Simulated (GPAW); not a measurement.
# Ge (I4_1/amd) in GPAW: notebook

Aim: see how the results for Ge move with the level of theory and the settings. Levels: PBE, PBE+D3(BJ), PBE+D4, RPBE. Tasks: single point, relaxation of cell and atoms.

All numbers are computed with GPAW 26.7.0; they aren't measurements. Logs are shortened: lines on timing, memory, paths and dates and some standing lists are left out, and cuts for length are marked. The log counts tension as positive stress, the text compression.

## (1) The structure

Symmetry: I4_1/amd, No. 141, tetragonal system. Conventional cell: a = 5.149 Å, b = 5.149 Å, c = 2.795 Å, α = 90.00°, β = 90.00°, γ = 90.00°. Around Ge (site symmetry -4m2) lie 6 Ge at 2.67 to 2.79 Å.

This isn't the form of Ge at room conditions, which is diamond.

## (2) Single point, PBE

run.py

```python
from ase.io import read
from gpaw import PW
from gpaw.dft import DFT

atoms = read('POSCAR')

dft = DFT(atoms,
          mode=PW(600),
          xc='PBE',
          kpts={'size': (11, 11, 11), 'gamma': True},
          occupations={'name': 'fermi-dirac', 'width': 0.05},
          nbands=11,
          convergence={'density': 1e-05, 'energy': 1e-05},
          maxiter=150,
          txt='gpaw.txt')
print(f'Energy: {dft.calculate_energy():.6f} eV')
print('Forces (eV/A):')
print(dft.calculate_forces().round(4))
print('Stress (eV/A^3):', dft.calculate_stress().round(6))
dft.write_gpw_file('gs.gpw')
```

POSCAR

```
Ge
1.0
   -2.5744897190      2.5744897190      1.3974126432
    2.5744897190     -2.5744897190      1.3974126432
    2.5744897190      2.5744897190     -1.3974126432
Ge
2
Direct
    0.5000000000      0.5000000000      0.0000000000
    0.2500000000      0.7500000000      0.5000000000
```

Potentials or basis: GPAW PAW data sets (gpaw-data 1.2.1), pw.

Started as:

```sh
OMP_NUM_THREADS=1 python run.py
```

gpaw.txt:

```text
Diagonalizing LCAO Hamiltonian
Converting LCAO to pw mode

       Ge    Ge

Atoms  # Å, Bohr magnetons
|   | symbol |        x |        y |        z |    initial magnetic moments |
|---|--------|----------|----------|----------|-----------------------------|
| 0 |     Ge | 0.000000 | 0.000000 | 1.397413 | ( 0.0000,  0.0000,  0.0000) |
| 1 |     Ge | 2.574490 | 0.000000 | 0.698706 | ( 0.0000,  0.0000,  0.0000) |

Unit cell  # Å
| periodic |         x |         y |         z |  lengths |     angles |
|----------|-----------|-----------|-----------|----------|------------|
|      yes | -2.574490 |  2.574490 |  1.397413 | 3.899841 |  97.376984 |
|      yes |  2.574490 | -2.574490 |  1.397413 | 3.899841 |  97.376984 |
|      yes |  2.574490 |  2.574490 | -1.397413 | 3.899841 | 138.005201 |

Number of symmetries: 8
Symmetry operations  # r_c * U_cc + t_c -> r_c
|   | kind |            matrix            |
|---|------|------------------------------|
| 0 |  σ   |  1, 1, 1,  0, 0,-1,  0,-1, 0 |
| 1 |  E   |  1, 0, 0,  0, 1, 0,  0, 0, 1 |
| 2 |  C2  |  0, 1, 0,  1, 0, 0, -1,-1,-1 |
| 3 |  S4  |  0, 0, 1, -1,-1,-1,  0, 1, 0 |
| 4 |  σ   |  0, 0,-1,  1, 1, 1, -1, 0, 0 |
| 5 |  C2  |  0,-1, 0, -1, 0, 0,  0, 0,-1 |
| 6 |  C2  | -1, 0, 0,  0,-1, 0,  1, 1, 1 |
| 7 |  S4  | -1,-1,-1,  0, 0, 1,  1, 0, 0 |

BZ-sampling:
  Number of BZ points: 1331
  Number of IBZ points: 126

  Monkhorst-Pack size: [11, 11, 11]
  Monkhorst-Pack shift: [0, 0, 0]

K-points  # in reciprocal-cell coordinates
|     |                                coordinates |     weight |
|-----|--------------------------------------------|------------|
|   0 | (  0.00000000,   0.00000000,   0.00000000) | 0.00075131 |
|   1 | (  0.09090909,  -0.09090909,   0.00000000) | 0.00300526 |
|   2 | (  0.09090909,  -0.09090909,   0.09090909) | 0.00300526 |
|   3 | (  0.09090909,   0.00000000,   0.00000000) | 0.00601052 |
|   4 | (  0.09090909,   0.09090909,  -0.09090909) | 0.00150263 |
|   5 | (  0.18181818,  -0.18181818,   0.00000000) | 0.00300526 |
|   6 | (  0.18181818,  -0.18181818,   0.09090909) | 0.00601052 |
|   7 | (  0.18181818,  -0.18181818,   0.18181818) | 0.00300526 |
|   8 | (  0.18181818,  -0.09090909,   0.00000000) | 0.01202104 |
|   9 | (  0.18181818,  -0.09090909,   0.09090909) | 0.00601052 |
| ... |                                            |            |
| 125 | (  0.45454545,   0.45454545,   0.45454545) | 0.00601052 |

Plane wave coefficients: 1258
Cutoff: 600.0 eV

Spin-components: 1 (collinear spins)
Bands:           11
Projectors:      10
Spin-degeneracy: 2
Datatype:        complex128

Parallelization:
  kpt:    1
  domain: 1
  band:   1

Density:
  Valence electrons: 8.0
  Components: 1
  Grid points: [24 24 24]
  Charge: 0.0  # |e|

Potential:
  Grid points: [24 24 24]

species:
  Ge:
    name:    Germanium
    Z:       32.0
    valence: 4
    core:    28
    charge:  0.0  # [|e|]
    compensation charges:
      type: gauss
      rc: 0.32  # [Å]
      lmax: 2
    cutoffs:
      filter: 1.77  # [Å]
      core: 3.42  # [Å]
    projectors
    | kind |    occ | energy [eV] | rcut [Å] |
    |------|--------|-------------|----------|
    |   4s |  2.000 |     -11.726 |    1.005 |
    |   4p |  2.000 |      -3.896 |    1.005 |
    |    s |        |      15.485 |    1.005 |
    |    p |        |      23.315 |    1.005 |
    |    d |        |       0.000 |    1.005 |

    Using partial waves for Ge as LCAO basis

Reference energy: -114195.275705  # eV

eigensolver:
  PPCG
  Converge bands: occupied
  niter=2

density mixing:
  MSR1-Mixer
  Pratt-step length: 0.05
  Maximum mixing coefficient: 0.75
  Old densities: 10
  SVD Regularization: 0.005
  Good broyden scale: 1.0
  Trust region scale: 1.0
  Backstep threshold: 4.0
  History deletion threshold: 6.0
  Fourier metric: weight=20.0, sigma=0.015

occupation numbers:
  Fermi-Dirac:
    width: 0.0500  # eV

poisson solver:
  ecut: 4800.0  # eV

xc functional:
  name: PBE with 2 nearest neighbor stencil

convergence criteria:
- Maximum integral of absolute [dens]ity change: 1e-05 electrons / valence electron
- Maximum [total energy] change in last 3 cyles: 1e-05 eV / valence electron
- Maximum integral of absolute [eigenst]ate change: 4e-08 eV^2 / valence electron
maximum number of iterations: 150

SCF iterations
|iter     | |      energy | eigst |  dens |
|---------|-|-------------|-------|-------|
|iter:   1| |   -8.582675 | -0.71 |       |
|iter:   2| |   -8.583105 | -3.09 | -1.18 |
|iter:   3| |   -8.580083 | -3.52 | -1.20 |
|iter:   4| |   -8.580303 | -4.33 | -1.71 |
|iter:   5| |   -8.580287 | -5.51 | -2.67 |
|iter:   6| |   -8.580287c| -7.25 | -3.75 |
|iter:   7| |   -8.580287c| -7.90c| -4.46 |
|iter:   8| |   -8.580287c| -9.03c| -5.28c|
SCF steps: 8
Energy contributions relative to reference atoms: (reference = -114195.275705)

Energy contributions:
  Kinetic:          18.925856
  Coulomb:         -16.571046
  Zero:             -0.002915
  External:          0.000000
  Xc:              -10.928159
  Entropy:          -0.008049
  Spinorbit:         0.000000
  ----------------------------
  Free energy:      -8.584312
  Extrapolated:     -8.580287

Forces  # eV/Ang
|       x |       y |       z |
|---------|---------|---------|
| 0.00000 | 0.00000 | 0.00000 |  # Ge   0
| 0.00000 | 0.00000 | 0.00000 |  # Ge   1

Stress tensor  # eV/Ang^3
|         x |         y |         z |
|-----------|-----------|-----------|
| -0.019580 | -0.000000 | -0.000000 |
| -0.000000 | -0.019580 |  0.000000 |
| -0.000000 |  0.000000 | -0.017975 |

Writing to gs.gpw (mode='')

  __  _  _
 | _ |_)|_||  |
 |__||  | ||/\| - 26.7.0

Input parameters:
  mode=PW(ecut=600.0),
  convergence={'density': 1e-05, 'energy': 1e-05},
  kpts=MonkhorstPack(size=(11, 11, 11), gamma=True),
  maxiter=150,
  nbands=11,
  occupations=Occupations(name='fermi-dirac', width=0.05),
  xc=XC(name='PBE')
# Writing to gs.gpw (mode='')
```

Run time: 32 s. Hardware: 1 thread of Arm Neoverse V1, shared host; peak memory 0.19 GiB.

What came out:

| Quantity | Value |
| --- | --- |
| Free energy | -8.5843 eV |
| Pressure | 3.1 GPa |
| Band gap on the k mesh | none (metal or under the smearing width) |

Levels at points of the mesh, in eV from the Fermi level:
```csv
k point,band 1,band 2,band 3,band 4,band 5,band 6,band 7
"(0.00, 0.00, 0.00)",-13.33,-4.09,-2.36,-2.36,3.24,7.60,7.60
```

## (3) Relaxation of cell and atoms, PBE+D3(BJ), target pressure -2 GPa, at which the enthalpy is minimised

run.py

```python
from ase import Atoms
from ase.calculators.mixing import SumCalculator
from ase.filters import FrechetCellFilter
from ase.io import write
from ase.optimize import LBFGS
from ase.units import GPa
from dftd3.ase import DFTD3
from gpaw import GPAW, PW

atoms = Atoms(['Ge', 'Ge'],
              cell=[[-2.574489719, 2.574489719, 1.3974126432],
                    [2.574489719, -2.574489719, 1.3974126432],
                    [2.574489719, 2.574489719, -1.3974126432]],
              scaled_positions=[[0.5, 0.5, 0.0],
                                [0.25, 0.75, 0.5]],
              pbc=True)

calc = GPAW(mode=PW(600),
            xc='PBE',
            kpts={'size': (11, 11, 11), 'gamma': True},
            occupations={'name': 'fermi-dirac', 'width': 0.05},
            nbands=11,
            convergence={'density': 1e-05, 'forces': 0.0001},
            maxiter=150,
            txt='gpaw.txt')
atoms.calc = SumCalculator([calc, DFTD3(method='pbe', damping='d3bj')])
opt = LBFGS(FrechetCellFilter(atoms, scalar_pressure=-2 * GPa), trajectory='relax.traj', logfile='-')
done = opt.run(fmax=0.05, steps=60)
calc.write('gs.gpw')
write('result.traj', atoms)
print('Converged:', done)
print('Cell:', atoms.cell.cellpar().round(4))
print('Volume:', round(atoms.get_volume(), 4))
print(atoms.get_scaled_positions().round(5))
```

Potentials or basis: GPAW PAW data sets (gpaw-data 1.2.1), pw.

Started as:

```sh
OMP_NUM_THREADS=1 python run.py
```

Run time: 99 s. Hardware: 1 thread of Arm Neoverse V1, shared host; peak memory 0.24 GiB.

The run converged. Its results:

* Free energy: -9.2965 eV
* Relaxed volume: 19.02 Å³/atom
* Relaxed cell: a = 3.935 Å, b = 3.935 Å, c = 3.935 Å, α = 97.36°, β = 97.36°, γ = 138.06°
* Space group after relaxing (to 0.05 Å): I4_1/amd (No. 141)
* Energy change on relaxing (the enthalpy is what falls): +3.0 meV/atom
* Ionic steps: 3
* Pressure after relaxing: -2.0 GPa
* Band gap on the k mesh: none (metal or under the smearing width)
* Dispersion energy per atom: -0.350 eV

Stress tensor (GPa, compression positive):
```
-1.88  0.00  0.00
 0.00 -1.88  0.00
 0.00  0.00 -2.13
```

The path:
| step | energy change (eV) | largest force (eV/Å) | pressure (GPa) | volume (Å³) |
| --- | --- | --- | --- | --- |
| 1 | 0.0000 | 0.0000 | -0.05 | 37.05 |
| 2 | 0.0002 | 0.0000 | -0.42 | 37.23 |
| 3 | 0.0060 | 0.0000 | -1.96 | 38.04 |

Final structure:
```cif
data_structure
_symmetry_space_group_name_H-M 'P 1'
_symmetry_Int_Tables_number 1
_cell_length_a 3.9355
_cell_length_b 3.9355
_cell_length_c 3.9355
_cell_angle_alpha 97.357
_cell_angle_beta 97.357
_cell_angle_gamma 138.063
_cell_volume 38.04
loop_
_atom_site_label
_atom_site_type_symbol
_atom_site_fract_x
_atom_site_fract_y
_atom_site_fract_z
_atom_site_occupancy
Ge1 Ge 0.50000 0.50000 0.00000 1
Ge2 Ge 0.25000 0.75000 0.50000 1
```

Levels at points of the mesh, in eV from the Fermi level:
```tsv
k point	band 2	band 3	band 4	band 5	band 6	band 7
(0.00, 0.00, 0.00)	-4.18	-2.28	-2.28	3.31	7.43	7.43
```

Caveat: the real-space grid changes only in steps as the cell moves; pairwise dispersion overbinds metals, which lowers pressure and volume.

## (4) Relaxation of cell and atoms, PBE+D4

run.py

```python
from ase.calculators.mixing import SumCalculator
from ase.filters import FrechetCellFilter
from ase.io import read, write
from ase.optimize import BFGS
from dftd4.ase import DFTD4
from gpaw import GPAW, PW

atoms = read('POSCAR')

calc = GPAW(mode=PW(600),
            xc='PBE',
            kpts={'size': (11, 11, 11), 'gamma': True},
            occupations={'name': 'fermi-dirac', 'width': 0.05},
            nbands=11,
            convergence={'density': 1e-05, 'forces': 0.0001},
            maxiter=150,
            txt='gpaw.txt')
atoms.calc = SumCalculator([calc, DFTD4(method='pbe')])
opt = BFGS(FrechetCellFilter(atoms), trajectory='relax.traj', logfile='-')
done = opt.run(fmax=0.01, steps=60)
calc.write('gs.gpw')
write('result.traj', atoms)
print('Converged:', done)
print('Cell:', atoms.cell.cellpar().round(4))
print('Volume:', round(atoms.get_volume(), 4))
print(atoms.get_scaled_positions().round(5))
```

POSCAR is that of step 2.

Started as:

```sh
OMP_NUM_THREADS=1 python run.py
```

Wall time 1.8 min (1 thread of Arm Neoverse V1, shared host); peak memory 0.26 GiB.

The run converged. Its results:

```yaml
Free_energy: -9.3658 eV
Relaxed_volume: 18.49 Å³/atom
Relaxed_cell: a = 3.900 Å, b = 3.900 Å, c = 3.900 Å, α = 97.34°, β = 97.34°, γ = 138.11°
Space_group_after_relaxing_to_0.05_Å: I4_1/amd (No. 141)
Energy_gained_by_relaxing: 0.0 meV/atom
Ionic_steps: 4
Pressure_after_relaxing: 0.1 GPa
Band_gap_on_the_k_mesh: none (metal or under the smearing width)
Dispersion_energy_per_atom: -0.391 eV
```

Final structure:
```
CELL_PARAMETERS angstrom
-2.57554 2.57554 1.39406
2.57554 -2.57554 1.39406
2.57554 2.57554 -1.39406
ATOMIC_POSITIONS crystal
Ge 0.50000 0.50000 0.00000
Ge 0.25000 0.75000 0.50000
```

Levels at points of the mesh, in eV from the Fermi level:
```
           k point  band 1  band 2  band 3  band 4  band 5  band 6  band 7
(0.00, 0.00, 0.00)  -13.34   -4.12   -2.38   -2.38    3.23    7.59    7.59
```

Caveat: the real-space grid changes only in steps as the cell moves; pairwise dispersion overbinds metals, which lowers pressure and volume.

## (5) Relaxation of cell and atoms, RPBE

run.py

```python
from ase.filters import FrechetCellFilter
from ase.io import read, write
from ase.optimize import BFGS
from gpaw import GPAW, PW

atoms = read('POSCAR')

calc = GPAW(mode=PW(600),
            xc='RPBE',
            kpts={'size': (11, 11, 11), 'gamma': True},
            occupations={'name': 'fermi-dirac', 'width': 0.05},
            nbands=11,
            convergence={'density': 1e-05, 'forces': 0.0001},
            maxiter=150,
            txt='gpaw.txt')
atoms.calc = calc
opt = BFGS(FrechetCellFilter(atoms), trajectory='relax.traj', logfile='-')
done = opt.run(fmax=0.05, steps=100)
calc.write('gs.gpw')
write('result.traj', atoms)
print('Converged:', done)
print('Cell:', atoms.cell.cellpar().round(4))
print('Volume:', round(atoms.get_volume(), 4))
print(atoms.get_scaled_positions().round(5))
```

POSCAR is that of step 4.

Potentials or basis: the program's PAW data sets (release 1.2.1) made for this functional, pw.

Started as:

```sh
OMP_NUM_THREADS=1 python run.py
```

Wall time 1.7 min (1 thread of Arm Neoverse V1, shared host); peak memory 0.24 GiB.

The run converged. Its results:

* Free energy: -7.8631 eV
* Relaxed volume: 19.68 Å³/atom
* Relaxed cell: a = 3.980 Å, b = 3.980 Å, c = 3.980 Å, α = 97.36°, β = 97.36°, γ = 138.05°
* Space group after relaxing (to 0.05 Å): I4_1/amd (No. 141)
* Energy gained by relaxing: 17.7 meV/atom
* Ionic steps: 3
* Pressure after relaxing: 0.2 GPa
* Band gap on the k mesh: none (metal or under the smearing width)

Stress tensor (GPa, compression positive):
```
0.33 0.00 0.00
0.00 0.33 0.00
0.00 0.00 0.06
```

The path:
| step | energy change (eV) | largest force (eV/Å) | pressure (GPa) | volume (Å³) |
| --- | --- | --- | --- | --- |
| 1 | 0.0000 | 0.0000 | 4.81 | 37.05 |
| 2 | -0.0120 | 0.0000 | 3.81 | 37.49 |
| 3 | -0.0353 | 0.0000 | 0.24 | 39.35 |

Final structure:
```
CELL_PARAMETERS angstrom
-2.62777 2.62777 1.42471
2.62777 -2.62777 1.42471
2.62777 2.62777 -1.42471
ATOMIC_POSITIONS crystal
Ge 0.50000 0.50000 0.00000
Ge 0.25000 0.75000 0.50000
```

Levels at points of the mesh, in eV from the Fermi level:
| k point | band 2 | band 3 | band 4 | band 5 | band 6 | band 7 |
| --- | --- | --- | --- | --- | --- | --- |
| (0.00, 0.00, 0.00) | -4.22 | -2.18 | -2.18 | 3.36 | 7.25 | 7.25 |

Caveat: the real-space grid changes only in steps as the cell moves.

## (6) The reference run

An earlier run on the cell as given: functional PBE; potentials or basis GPAW PAW data sets (gpaw-data 1.2.1); cutoff 600 eV; basis pw; k mesh 11 × 11 × 11; occupations fermi-dirac, width 0.05 eV; no spin polarisation.

* Pressure: 3.1 GPa
* Band gap on the k mesh: none (metal or under the smearing width)

## (7) Overview

```tsv
task	level	potentials or basis	cell	optimizer	fmax	max steps	target pressure	convergence	gap on the mesh (eV)	pressure (GPa)	relaxed volume (Å³/atom)
single point	PBE	GPAW PAW data sets (gpaw-data 1.2.1), pw	as given	-	-	-	-	-	none	3.1	-
relaxation of cell and atoms	PBE+D3(BJ)	GPAW PAW data sets (gpaw-data 1.2.1), pw	relaxed to -2 GPa	LBFGS	0.05 eV/Å	60	-2 GPa	density=1e-05 forces=0.0001	none	-2.0	-
relaxation of cell and atoms	PBE+D4	GPAW PAW data sets (gpaw-data 1.2.1), pw	relaxed	BFGS	0.01 eV/Å	60	-	density=1e-05 forces=0.0001	none	0.1	18.49
relaxation of cell and atoms	RPBE	the program's PAW data sets (release 1.2.1) made for this functional, pw	relaxed	BFGS	0.05 eV/Å	100	-	density=1e-05 forces=0.0001	none	0.2	19.68
```

Alike in all rows: no spin polarisation; k mesh 11 × 11 × 11; cutoff (eV) 600; smearing fermi-dirac 0.05 eV.

Caveats: the real-space grid changes only in steps as the cell moves (some runs); pairwise dispersion overbinds metals, which lowers pressure and volume (some runs).

Total energies depend on the potentials used, so only differences within one code and one set of settings carry meaning.
